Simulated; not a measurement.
## What moves the field gradients of ZrO2?

Cell of run 1: a structure deposited in the COD, taken as it stands.

Space group Pca2_1 (No. 29); a = 5.2600, b = 5.0680, c = 5.0770 Å.

| site | Wyckoff | site symmetry | x | y | z |
| --- | --- | --- | --- | --- | --- |
| Zr | 4a | 1 | 0.9700 | 0.7330 | 0.7500 |
| O5 | 4a | 1 | 0.6390 | 0.9320 | 0.8940 |
| O9 | 4a | 1 | 0.7710 | 0.4630 | 0.0000 |

One atom of each set is listed.

Relaxed positions (PBE, cell held):

Zr (0.9690, 0.7329, 0.7535)
O5 (0.6315, 0.9287, 0.8894)
O9 (0.7672, 0.4610, 0.0011)

All runs are DFT with the program (plane waves and PAW, scalar-relativistic unless spin–orbit coupling is named, Γ-centred meshes, Fermi–Dirac smearing where given) in this cell.

Run 1: PBE, gradients read without the response of the cores, atoms as given; 420 eV, 4×5×5 k-points, smearing 0.02 eV.
Run 2: PBE, gradients read without the response of the cores, atoms relaxed; 420 eV, 4×5×5 k-points, smearing 0.02 eV.
Run 3: r2SCAN, gradients read without the response of the cores, at the relaxed atoms; 500 eV, 4×5×5 k-points, smearing 0.02 eV.
Run 4: LDA, gradients read without the response of the cores, at the relaxed atoms; 420 eV, 4×5×5 k-points, smearing 0.02 eV; the PAW files are those made for PBE.

```csv
run,Zr V_zz (η),O5 V_zz (η),O9 V_zz (η)
1,-4.37 (0.88),-2.43 (0.60),2.04 (0.13)
2,4.42 (0.83),-2.61 (0.63),2.13 (0.24)
3,4.49 (0.82),-2.70 (0.65),2.27 (0.23)
4,?,?,?
```

V_zz in 10²¹ V/m².

Problem. Estimate the row of run 4.

Solution. Zr: 4.50 (0.82); O5: -2.38 (0.80); O9: 2.15 (0.20). It lies nearest to run 2, from whose tensors on these sites it differs by 0.27 at most (largest principal value of the difference, on O5). Taken one at a time, the positions of the atoms (as given or relaxed) move the tensors on these sites by up to 1.48 (largest principal value of the change, on Zr), the functional (between the two that differ most) by 0.35 (O5). On some sites the largest principal value moves to another axis from run to run, and the sign of V_zz can flip with it.

Without spin–orbit coupling (the program notes it for Zr) the gradients can shift by some per cent, and by up to a factor of two, as the program warns. The cell isn't the equilibrium one in runs 1, 2, 4 (calculated pressure 6, 6, -7 GPa), and the entry's cell may itself be off.

Run times: 4 timed runs behind this (inputs of 12 atoms) took 6.8 to 23 s of wall time each, on one thread of AMD EPYC 9R45 (Zen 5). Launch command: `dft run input.yaml --threads 1 --pin off --max-ram 3072MiB --backend cpu --events-out ev --progress --plain --runs-dir out`. The hosts were shared, and the program was a development build.
